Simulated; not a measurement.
The system is TaN.

```
Ta N
1.0
     0.00000    2.21132    2.21132
     2.21132    0.00000    2.21132
     2.21132    2.21132    0.00000
Ta N
1 1
Direct
  0.50000 0.50000 0.50000
  0.00000 0.00000 0.00000
```

The cell comes from a database or a generator and needn't be the stable form of this composition.

Base run:

* Program: an electronic-structure code
* Functional: r2SCAN
* Potentials or basis: all-electron LAPW, scalar-relativistic
* Cutoff: 355 eV (chosen from the basis error)
* Basis error allowed: 0.001 eV/atom
* k mesh: 10 × 10 × 10
* Occupations: fermi-dirac, width 0.05 eV
* Spin: no spin polarisation

Its results: pressure -6.1 GPa.

Q: After a change of settings the same cell gave: pressure -1.2 GPa. Which change was it?
A. functional from r2SCAN to LDA
B. functional from r2SCAN to PBEsol; k mesh from 10 × 10 × 10 to 8 × 8 × 8
C. functional from r2SCAN to PBE
D. functional from r2SCAN to PBEsol

A: C.

Run times: 9 timed runs behind this (inputs of 2 atoms) needed 15 to 21 s of wall time each (median 16 s), on one thread of Arm Neoverse V1 or Arm Neoverse V2. The hosts were shared, and the program was a development build.
